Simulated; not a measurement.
**MnPt: the effect of functional**

MnPt:

```
Pt Mn
1.0
     2.83000    0.00000    0.00000
     0.00000    2.83000    0.00000
     0.00000    0.00000    3.66000
Pt Mn
1 1
Direct
  0.50000 0.50000 0.50000
  0.00000 0.00000 0.00000
```

Alike in all runs:

- Program: an electronic-structure code
- Task: band structure
- Potentials or basis: all-electron LAPW, scalar-relativistic
- Cutoff: 266 eV (chosen from the basis error)
- Basis error allowed: 0.001 eV/atom
- k mesh: 9 × 9 × 7
- Occupations: fermi-dirac, width 0.05 eV
- Spin: collinear spin, ferromagnetic start
- Starting moments: [0.0, 4.0] μB

```csv
functional,pressure (GPa),moment (μB)
PBEsol,-4.1,4.14
LDA,?,?
r2SCAN,4.4,4.41
```

Problem. What does the run with functional LDA give?

Solution. Pressure -11.4 GPa; moment 4.00 μB.

Time and hardware: 3 timed runs behind this (inputs of 2 atoms) took 42 to 51 s of wall time each, on 2 threads of Arm Neoverse V1 or Arm Neoverse V2. The hosts were shared, so the times are rough. The program was a development build.
